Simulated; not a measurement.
# InRh (Pm-3m): settings compared

The runs below take InRh through relaxation of cell and atoms, with LDA, PBEsol, RPBE.

All numbers are computed with an electronic-structure code; they aren't measurements. Logs are shortened: lines on timing, memory, paths and dates and some standing lists are left out, and cuts for length are marked.

### Step 1. The crystal as given

It takes space group Pm-3m (No. 221, cubic). Conventional cell: a = 3.196 Å, b = 3.196 Å, c = 3.196 Å, α = 90.00°, β = 90.00°, γ = 90.00°. In (site symmetry m-3m) has 8 Rh at 2.77 Å as nearest neighbours. Rh (site symmetry m-3m) has 8 In at 2.77 Å as nearest neighbours.

### Step 2. Relaxation of cell and atoms, LDA

File input.yaml:

```yaml
crystal:
  lattice:
    - [3.196, 0.0, 0.0]
    - [0.0, 3.196, 0.0]
    - [0.0, 0.0, 3.196]
  atoms:
    - { symbol: In, position: [0.5, 0.5, 0.5] }
    - { symbol: Rh, position: [0.0, 0.0, 0.0] }
hamiltonian:
  xc: lda
  pseudopotentials: { kind: paw }
kpoints:
  mp_grid: { grid: [8, 8, 8] }
scf:
  occupations: { method: fermi_dirac, width: 0.05 }
output:
  forces: true
  stress: true
  eigenvalues: true
  write_density: true
  write_potential: true
  elf: true
  volumetric_format: npy
relax:
  f_tol: 0.01
  max_steps: 40
  cell: { stress_tol: 0.05 }
```

Potentials or basis: built-in PAW.

On the command line:

```bash
$ dft run input.yaml --threads 2 --pin off --max-ram 5632MiB --backend cpu --events-out ev --progress --plain --runs-dir out
```

What it wrote:

```text
Warning: RAYON_NUM_THREADS=2 ignored (pool sized by the plan → 2); use --threads N
Engine: dft, x86_64-unknown-linux-gnu
Pseudopotentials: kind: paw
Pseudopotential: In, paw, valence charge 13, recommended cutoff 420 eV (normal), In.paw
Pseudopotential: Rh, paw, valence charge 17, recommended cutoff 420 eV (normal), Rh.paw
Functional definition: SPW92
  exchange = slater_x
  correlation = pw_c
Crystal: 2 atoms, lattice volume = 32.645 Å³
Basis set: ecut = 420 eV, 619 PW (Γ)
Bands: 19, of which v1, the nominal top of the filled ones, is band 15 counted from 1 (14 counted from 0)
Symmetry: 48 space group operations
Space group: Pm-3m (ITA 221), of the structure as read, at distance tolerance 3.2e-5 Å
k-points: 35 of 512
Non-local potential: In, projectors of the file, l = 0: 2, l = 1: 2, l = 2: 2, l = 3: 2
Non-local potential: Rh, projectors of the file, l = 0: 3, l = 1: 2, l = 2: 2, l = 3: 1
PAW form: soft (Blöchl's): semilocal exchange-correlation on the pseudo side does not see the compensation charge
PAW frozen core: In, regenerated for the run's functional, and the local potential with it (the file was generated under x = pbe(κ = 0.804, μ = 0.2195149727645171), c = pbe(β = 0.06672455060314922))
PAW frozen core: Rh, regenerated for the run's functional, and the local potential with it (the file was generated under x = pbe(κ = 0.804, μ = 0.2195149727645171), c = pbe(β = 0.06672455060314922))
PAW one-centre angular grid: In, 590 points (default); XC on 64 Gauss nodes
PAW one-centre angular grid: Rh, 590 points (default); XC on 64 Gauss nodes
Initial density: superposition of atomic densities (neutral atoms: chi_scale 0, normalization atom), corrected by the library's trained network
Initial wavefunctions: pseudopotential atomic-orbital guess
Functional: x = slater, c = lda
SCF iter   1: F=—  HF=-11736.703954 eV  |F-HF|=—  |Δ(HF+E_count)|=         —  Δρ=1.32e-2  dr2=5.59e-2  ethr=1.77e-3  ⟨swp⟩=5.9  Hψ=2927  notcnv=0
preconditioner: auto → none  [metal: Δε(μ)=0.046 eV  Ē_g=13.612 eV  σ=0.050 eV  W_gap=0.23  n_scr=6 (ndim 8)  ℏωp=30.5 eV  f_vac=0.000  D(μ)=1.44/eV (n_scr^D=18)  sad-step TF]
SCF iter   2: F=—  HF=-11736.695377 eV  |F-HF|=—  |Δ(HF+E_count)|=   8.58e-3  Δρ=7.32e-3  dr2=2.10e-2  ethr=1.86e-4  ⟨swp⟩=2.0  Hψ=1058  notcnv=0
SCF iter   3: F=—  HF=-11736.690850 eV  |F-HF|=—  |Δ(HF+E_count)|=   4.53e-3  Δρ=1.50e-3  dr2=4.74e-4  ethr=7.00e-5  ⟨swp⟩=2.0  Hψ=917  notcnv=0
SCF iter   4: F=—  HF=-11736.690654 eV  |F-HF|=—  |Δ(HF+E_count)|=   1.96e-4  Δρ=2.08e-4  dr2=1.37e-5  ethr=1.58e-6  ⟨swp⟩=2.0  Hψ=893  notcnv=0
SCF iter   5: F=—  HF=-11736.690653 eV  |F-HF|=—  |Δ(HF+E_count)|=   1.33e-6  Δρ=5.27e-5  dr2=3.93e-7  ethr=4.56e-8  ⟨swp⟩=2.2  Hψ=918  notcnv=0
SCF iter   6: F=-11736.690653 eV  HF=-11736.690653 eV  |F-HF|=2.05e-9  |Δ(HF+E_count)|=   1.67e-8  Δρ=6.75e-6  dr2=6.31e-9  ethr=3.33e-10  ⟨swp⟩=9.0  Hψ=4615  notcnv=0
SCF 1 converged in 6 iterations: F = -11736.690653 eV  dr2 = 6.31e-9
relax step   1: F+E_penalty+E_count = -11736.69065287 eV  Δ(F+E_penalty+E_count) = +0.000e0 eV  max|allowed force component| = 4.477e-29 eV/Å  Δτ_max = 0.0000 Å  P = -5.858 GPa  Ω = 32.645 Å³  (6 SCF iters, dr2 threshold 1.00e-7 eV, accepted)
Crystal: 2 atoms, lattice volume = 30.011 Å³
Basis set: ecut = 420 eV, 587 PW (Γ)
Initial density: handed on by an earlier stage of this run
Initial wavefunctions: those handed on with the density
iter 1 solved again at ethr=4.39e-5 eV; its pass at ethr=3.10e-3 eV (dr2=1.32e-2 eV) is discarded
SCF iter   1: F=—  HF=-11736.664850 eV  |F-HF|=—  |Δ(HF+E_count)|=         —  Δρ=6.32e-3  dr2=1.34e-2  ethr=4.39e-5  ⟨swp⟩=1.0  Hψ=3791  notcnv=0
preconditioner: auto → none  [metal: Δε(μ)=0.059 eV  Ē_g=14.330 eV  σ=0.050 eV  W_gap=0.29  n_scr=6 (ndim 8)  ℏωp=31.8 eV  f_vac=0.000  D(μ)=1.30/eV (n_scr^D=6)]
SCF iter   2: F=—  HF=-11736.662284 eV  |F-HF|=—  |Δ(HF+E_count)|=   2.57e-3  Δρ=2.03e-3  dr2=8.75e-4  ethr=4.39e-5  ⟨swp⟩=2.0  Hψ=858  notcnv=0
SCF iter   3: F=—  HF=-11736.662136 eV  |F-HF|=—  |Δ(HF+E_count)|=   1.48e-4  Δρ=5.15e-4  dr2=4.86e-5  ethr=2.92e-6  ⟨swp⟩=1.4  Hψ=688  notcnv=0
SCF iter   4: F=—  HF=-11736.662136 eV  |F-HF|=—  |Δ(HF+E_count)|=   6.18e-7  Δρ=7.43e-5  dr2=8.85e-7  ethr=1.62e-7  ⟨swp⟩=2.6  Hψ=1153  notcnv=0
iter 5 did not close the SCF: its close was put off for the readings that it lacked (scf_convergence_deferred on its scf_iter line)
SCF iter   5: F=-11736.662136 eV  HF=-11736.662136 eV  |F-HF|=1.46e-8  |Δ(HF+E_count)|=   9.25e-8  Δρ=2.35e-5  dr2=2.89e-8  ethr=2.95e-9  ⟨swp⟩=2.1  Hψ=939  notcnv=0
[... 58 lines left out ...]
iter 6 did not close the SCF: its close was put off for the readings that it lacked (scf_convergence_deferred on its scf_iter line)
SCF iter   6: F=-11736.711112 eV  HF=-11736.711112 eV  |F-HF|=1.82e-12  |Δ(HF+E_count)|=  1.82e-12  Δρ=1.62e-8  dr2=2.48e-14  ethr=1.00e-12  ⟨swp⟩=1.0  Hψ=665  notcnv=0
SCF iter   7: F=-11736.711112 eV  HF=-11736.711112 eV  |F-HF|=3.64e-12  |Δ(HF+E_count)|=    0.00e0  Δρ=3.51e-9  dr2=1.50e-15  ethr=1.00e-12  ⟨swp⟩=2.3  Hψ=2018  notcnv=0
SCF 6 converged in 7 iterations: F = -11736.711112 eV  dr2 = 1.50e-15
relax step   6: F+E_penalty+E_count = -11736.71111242 eV  Δ(F+E_penalty+E_count) = +2.617e-6 eV  max|allowed force component| = 9.171e-30 eV/Å  Δτ_max = 0.0000 Å  P = -0.000 GPa  Ω = 31.565 Å³  energy of the carried Pulay correction = -3.958e-6 eV  (7 SCF iters, accepted)
iter 1 solved again at ethr=1.32e-8 eV; its pass at ethr=3.10e-3 eV (dr2=3.95e-6 eV) is discarded
SCF iter   1: F=—  HF=-11736.711116 eV  |F-HF|=—  |Δ(HF+E_count)|=         —  Δρ=2.48e-7  dr2=9.25e-12  ethr=1.32e-8  ⟨swp⟩=3.7  Hψ=5005  notcnv=0
eigensolver tolerance schedule: the retry pair's looser diagonalisation over-reported the residual by 427422.29 of it (diagonalisation noise at an unbounded share of the residual, at the tolerance the schedule requests for it); recorded, not acted on — ethr = c·dr2/N_el stays at c = 1.0e-1
SCF iter   2: F=—  HF=-11736.711112 eV  |F-HF|=—  |Δ(HF+E_count)|=   3.11e-6  Δρ=1.49e-7  dr2=4.16e-12  ethr=1.00e-12  ⟨swp⟩=3.0  Hψ=1457  notcnv=0
iter 3 did not close the SCF: its close was put off for the readings that it lacked (scf_convergence_deferred on its scf_iter line)
SCF iter   3: F=-11736.711112 eV  HF=-11736.711112 eV  |F-HF|=1.82e-12  |Δ(HF+E_count)|=    0.00e0  Δρ=8.99e-8  dr2=1.31e-12  ethr=1.00e-12  ⟨swp⟩=1.0  Hψ=665  notcnv=0
iter 4 did not close the SCF: its close was put off for the readings that it lacked (scf_convergence_deferred on its scf_iter line)
SCF iter   4: F=-11736.711112 eV  HF=-11736.711112 eV  |F-HF|=0.00e0  |Δ(HF+E_count)|=    0.00e0  Δρ=5.97e-8  dr2=5.49e-13  ethr=1.00e-12  ⟨swp⟩=1.0  Hψ=665  notcnv=0
iter 5 did not close the SCF: its close was put off for the readings that it lacked (scf_convergence_deferred on its scf_iter line)
SCF iter   5: F=-11736.711112 eV  HF=-11736.711112 eV  |F-HF|=0.00e0  |Δ(HF+E_count)|=    0.00e0  Δρ=4.07e-8  dr2=2.53e-13  ethr=1.00e-12  ⟨swp⟩=1.0  Hψ=665  notcnv=0
iter 6 did not close the SCF: its close was put off for the readings that it lacked (scf_convergence_deferred on its scf_iter line)
SCF iter   6: F=-11736.711112 eV  HF=-11736.711112 eV  |F-HF|=0.00e0  |Δ(HF+E_count)|=    0.00e0  Δρ=2.15e-8  dr2=7.14e-14  ethr=1.00e-12  ⟨swp⟩=1.0  Hψ=665  notcnv=0
SCF iter   7: F=-11736.711112 eV  HF=-11736.711112 eV  |F-HF|=3.64e-12  |Δ(HF+E_count)|=    0.00e0  Δρ=1.28e-8  dr2=2.56e-14  ethr=1.00e-12  ⟨swp⟩=2.3  Hψ=2014  notcnv=0
SCF 7 converged in 7 iterations: F = -11736.711112 eV  dr2 = 2.56e-14
relax step   7: F+E_penalty+E_count = -11736.71111242 eV  Δ(F+E_penalty+E_count) = -7.276e-12 eV  max|allowed force component| = 5.128e-30 eV/Å  Δτ_max = 0.0000 Å  P = -0.000 GPa  Ω = 31.565 Å³  stress off target by 2.23e-4 GPa  SCF on the basis re-selected at this cell (its energy is not comparable with the rows above)  (7 SCF iters)
basis re-selected at this cell: Δ(F+E_penalty+E_count) = -7.276e-12 eV, ΔP = +0.000 GPa vs the last step (what re-selecting the basis moved, of the pressure what is left beyond the Pulay correction that the steps carried, after the strain that the cell walked since its last selection, with what the two solves' SCF thresholds leave and, on support functions, any second-order correction that the steps lacked; it is no measure of the basis error at this ecutwfc). This SCF's stress stands 2.23e-4 GPa from its target on what of the cell is left free (relax.cell.stress_tol is 5.00e-2 GPa) and its largest allowed force component is 5.13e-30 eV/Å (relax.f_tol is 1.00e-2 eV/Å): within both
SCF converged after 7 iterations
Free energy (F): -11736.711112 eV
Harris-Foulkes:  -11736.711112 eV  (|F-HF|=3.64e-12)
Internal energy: -11736.700672 eV  (E = F + TS)
E sigma→0 (E₀):  -11736.705892 eV
Entropy (-TS):   -0.010440 eV (-5.220 meV/atom)
Fermi energy:    18.658449 eV
--- Per-component energies (eV) ---
  E_band       = -61.873017
  E_kinetic    = 825.489002
  E_local      = -2564.182523  (includes V_loc(G=0)·N_el)
  E_nonlocal   = 734.211149
  E_hartree    = 953.830469
  E_xc         = -436.094294
  E_vxc        = -381.913461  (∫ρ·V_xc dr)
  E_paw        = -7482.919101  (= ΣΔE_a)
  E_vpaw       = -583.138895  (= ΣTr[D̂ρ^β])
  E_aug_tail   = 0.000777  (compensation charges beyond the density's cutoff)
  E_ewald      = -3767.943170
  E_core_change = 0.907019  (= ΣΔE_core)
  E_smearing   = -0.010440  (= −TS)
  E_closure    = -0.000000  (closes the sum)
  Σ components = -11736.711112   (vs F -11736.711112, Δ=0.00e0)
--- Forces (eV/Å), atoms counted from 1 ---
  atom   1  In     0.00000000    -0.00000000     0.00000000
  atom   2  Rh    -0.00000000     0.00000000     0.00000000
  max |Σ_I F_I| component: 8.68e-30 eV/Å
--- Stress (GPa, compression-positive) ---
       -0.000223       0.000000      -0.000000
        0.000000      -0.000223      -0.000000
       -0.000000      -0.000000      -0.000223
  P = ⅓ Tr σ = -0.0002 GPa (-0.002 kbar)
--- Band table (eV; the first three rows and the last of 35) ---
  k-point 0: bands = ["-59.4539", "-27.4360", "-27.4360", "-27.4360", "3.5880", "3.5880", "4.1467", "4.1467", "4.1467", "7.8336", "15.0974", "15.0974", "17.3753", "17.3753", "17.3753", "23.2256", "23.2256", "23.2256", "29.9144"]
  k-point 1: bands = ["-59.4533", "-27.4476", "-27.4352", "-27.4352", "3.6017", "3.6582", "4.1273", "4.1273", "4.1541", "8.1096", "15.0910", "15.1269", "17.0819", "17.0819", "17.3551", "21.8552", "23.8564", "23.8564", "30.2171"]
  k-point 2: bands = ["-59.4516", "-27.4755", "-27.4334", "-27.4334", "3.6351", "3.8268", "4.0807", "4.0807", "4.1718", "8.9294", "14.9346", "15.0751", "16.5074", "16.5074", "17.3063", "19.7975", "25.4428", "25.4428", "29.7960"]
  k-point 34: bands = ["-59.4407", "-27.4991", "-27.4991", "-27.4991", "3.7958", "3.7958", "3.7958", "4.4476", "4.4476", "13.6220", "13.6220", "13.6220", "18.1663", "18.1663", "18.8669", "23.0485", "23.0485", "23.0485", "24.5064"]
--- Relaxed structure (5 steps of the walk, 4 accepted, 2 SCFs on fresh bases) ---
  F+E_penalty+E_count = -11736.71111242 eV   max|allowed force component| = 5.128e-30 eV/Å   (the final SCF, on the basis selected at the relaxed cell)
  cell:  # Å, volume = 31.5653 Å³
    - [3.1603608343975407, -1.1134282490988705e-34, 6.319457630020618e-35]
    - [-1.7554048972279492e-34, 3.1603608343975407, 6.419766481290786e-35]
    - [3.199852355518376e-34, 6.419766481290786e-35, 3.1603608343975407]
  atoms:
    - { symbol: In, position: [0.5, 0.5, 0.5] }
    - { symbol: Rh, position: [-4.966859876777086e-47, 2.6404283827694282e-48, 2.2836137364492352e-48] }
```

It took 11 s on 2 threads of Intel Xeon at 2.50GHz (Skylake/Cascade Lake), shared host; peak memory 0.35 GiB.

What came out:

* Free energy: -11736.7111 eV
* Relaxed volume: 15.78 Å³/atom
* Relaxed cell: a = 3.160 Å, b = 3.160 Å, c = 3.160 Å, α = 90.00°, β = 90.00°, γ = 90.00°
* Space group after relaxing (to 0.05 Å): Pm-3m (No. 221)
* Energy gained by relaxing: 10.2 meV/atom
* Ionic steps: 6
* Pressure after relaxing: 0.0 GPa
* Band gap on the k mesh: none (metal or under the smearing width)

The path:
```tsv
step	energy change (eV)	largest force (eV/Å)	volume (Å³)
1	0.0000	0.0000	32.65
2	-0.0207	0.0000	31.67
3	-0.0209	0.0000	31.56
4	-0.0205	0.0000	31.56
5	-0.0205	0.0000	31.57
6	-0.0205	0.0000	31.57
```

Final structure:
```cif
data_structure
_symmetry_space_group_name_H-M 'P 1'
_symmetry_Int_Tables_number 1
_cell_length_a 3.1604
_cell_length_b 3.1604
_cell_length_c 3.1604
_cell_angle_alpha 90.000
_cell_angle_beta 90.000
_cell_angle_gamma 90.000
_cell_volume 31.57
loop_
_atom_site_label
_atom_site_type_symbol
_atom_site_fract_x
_atom_site_fract_y
_atom_site_fract_z
_atom_site_occupancy
In1 In 0.50000 0.50000 0.50000 1
Rh1 Rh 0.00000 0.00000 0.00000 1
```

Caveat: the plane-wave basis is chosen anew once the cell has moved, so the energies of steps on either side of that aren't comparable; the PAW data sets come from PBE, with cores solved anew for the run's functional, which leaves a small shift of forces and pressure. Zero-point motion and thermal expansion aren't in these numbers.

### Step 3. Relaxation of cell and atoms, PBEsol

input.yaml, as its differences from that of step 2:

```diff
@@ -9,3 +9,3 @@
 hamiltonian:
-  xc: lda
+  xc: pbesol
   pseudopotentials: { kind: paw }
```

Potentials or basis: built-in PAW.

On the command line:

```bash
$ dft run input.yaml --threads 2 --pin off --max-ram 5632MiB --backend cpu --events-out ev --progress --plain --runs-dir out
```

Run time: 8.1 s. Hardware: 2 threads of Intel Xeon at 2.50GHz (Skylake/Cascade Lake), shared host; peak memory 0.35 GiB.

Results (log left out):

```yaml
Free_energy: -11865.0295 eV
Relaxed_volume: 16.22 Å³/atom
Relaxed_cell: a = 3.189 Å, b = 3.189 Å, c = 3.189 Å, α = 90.00°, β = 90.00°, γ = 90.00°
Space_group_after_relaxing_to_0.05_Å: Pm-3m (No. 221)
Energy_gained_by_relaxing: 0.4 meV/atom
Ionic_steps: 3
Pressure_after_relaxing: 0.0 GPa
Band_gap_on_the_k_mesh: none (metal or under the smearing width)
```

The path:
| step | energy change (eV) | largest force (eV/Å) | volume (Å³) |
| --- | --- | --- | --- |
| 1 | 0.0000 | 0.0000 | 32.65 |
| 2 | -0.0009 | 0.0000 | 32.43 |
| 3 | -0.0008 | 0.0000 | 32.43 |

Final structure:
```
In Rh
1.0
     3.18897    0.00000    0.00000
     0.00000    3.18897    0.00000
     0.00000    0.00000    3.18897
In Rh
1 1
Direct
  0.50000 0.50000 0.50000
  0.00000 0.00000 0.00000
```

Levels at points of the mesh, in eV from the Fermi level:
| k point | band 11 | band 12 | band 13 | band 14 | band 15 | band 16 | band 17 | band 18 | band 19 |
| --- | --- | --- | --- | --- | --- | --- | --- | --- | --- |
| (0.00, 0.00, 0.00) | -3.44 | -3.44 | -1.25 | -1.25 | -1.25 | 4.55 | 4.55 | 4.55 | 11.02 |
| (0.00, 0.00, -0.50) | -6.27 | -3.46 | -2.67 | -2.67 | -1.37 | 0.03 | 10.13 | 10.81 | 10.81 |
| (0.00, -0.50, -0.50) | -3.05 | -2.41 | -2.41 | -1.82 | -1.82 | -0.54 | 2.96 | 3.63 | 9.99 |
| (-0.50, -0.50, -0.50) | -4.86 | -4.86 | -0.48 | -0.48 | 0.26 | 4.27 | 4.27 | 4.27 | 5.70 |

Caveat: the plane-wave basis is chosen anew once the cell has moved, so the energies of steps on either side of that aren't comparable; the PAW data sets come from PBE, with cores solved anew for the run's functional, which leaves a small shift of forces and pressure.

### Step 4. Relaxation of cell and atoms, RPBE

input.yaml, as its differences from that of step 3:

```diff
@@ -9,3 +9,3 @@
 hamiltonian:
-  xc: pbesol
+  xc: rpbe
   pseudopotentials: { kind: paw }
@@ -19,6 +19,2 @@
   eigenvalues: true
-  write_density: true
-  write_potential: true
-  elf: true
-  volumetric_format: npy
 relax:
```

On the command line:

```bash
$ dft run input.yaml --threads 2 --pin off --max-ram 5632MiB --backend cpu --events-out ev --progress --plain --runs-dir out
```

Run time: 11 s. Hardware: 2 threads of Intel Xeon at 2.50GHz (Skylake/Cascade Lake), shared host; peak memory 0.36 GiB.

The run converged. Its results:

```yaml
Free_energy: -12017.4086 eV
Relaxed_volume: 17.38 Å³/atom
Relaxed_cell: a = 3.263 Å, b = 3.263 Å, c = 3.263 Å, α = 90.00°, β = 90.00°, γ = 90.00°
Space_group_after_relaxing_to_0.05_Å: Pm-3m (No. 221)
Energy_gained_by_relaxing: 31.1 meV/atom
Ionic_steps: 5
Pressure_after_relaxing: 0.0 GPa
Band_gap_on_the_k_mesh: none (metal or under the smearing width)
```

The path:
```tsv
step	energy change (eV)	largest force (eV/Å)	volume (Å³)
1	0.0000	0.0000	32.65
2	-0.0601	0.0000	34.97
3	-0.0608	0.0000	34.78
4	-0.0608	0.0000	34.76
5	-0.0623	0.0000	34.76
```

Final structure:
```
In Rh
1.0
     3.26344    0.00000    0.00000
     0.00000    3.26344    0.00000
     0.00000    0.00000    3.26344
In Rh
1 1
Direct
  0.50000 0.50000 0.50000
  0.00000 0.00000 0.00000
```

Levels at points of the mesh, in eV from the Fermi level:
```
              k point  band 11  band 12  band 13  band 14  band 15  band 16  band 17  band 18  band 19
   (0.00, 0.00, 0.00)    -3.12    -3.12    -1.16    -1.16    -1.16     4.49     4.49     4.49    10.19
  (0.00, 0.00, -0.50)    -5.76    -3.08    -2.40    -2.40    -1.24     0.02     9.85    10.21    10.21
 (0.00, -0.50, -0.50)    -2.78    -2.12    -2.12    -1.68    -1.68    -0.50     2.57     3.36     9.62
(-0.50, -0.50, -0.50)    -4.39    -4.39    -0.44    -0.44     0.11     4.14     4.14     4.14     5.35
```

Caveat: the plane-wave basis is chosen anew once the cell has moved, so the energies of steps on either side of that aren't comparable; the PAW data sets come from PBE, with cores solved anew for the run's functional, which leaves a small shift of forces and pressure. RPBE and its kin give volumes clearly too large for solids.

### Step 5. Summary

```tsv
level	gap on the mesh (eV)	pressure (GPa)	relaxed volume (Å³/atom)
LDA	none	0.0	15.78
PBEsol	none	0.0	16.22
RPBE	none	0.0	17.38
```

Alike in all rows: task relaxation of cell and atoms; potentials or basis built-in PAW; no spin polarisation; cell relaxed; k mesh 8 × 8 × 8; cutoff (eV) 420; smearing fermi-dirac 0.05 eV.

Caveats: the plane-wave basis is chosen anew once the cell has moved, so the energies of steps on either side of that aren't comparable; the PAW data sets come from PBE, with cores solved anew for the run's functional, which leaves a small shift of forces and pressure.

Total energies depend on the potentials used, so only differences within one code and one set of settings carry meaning.
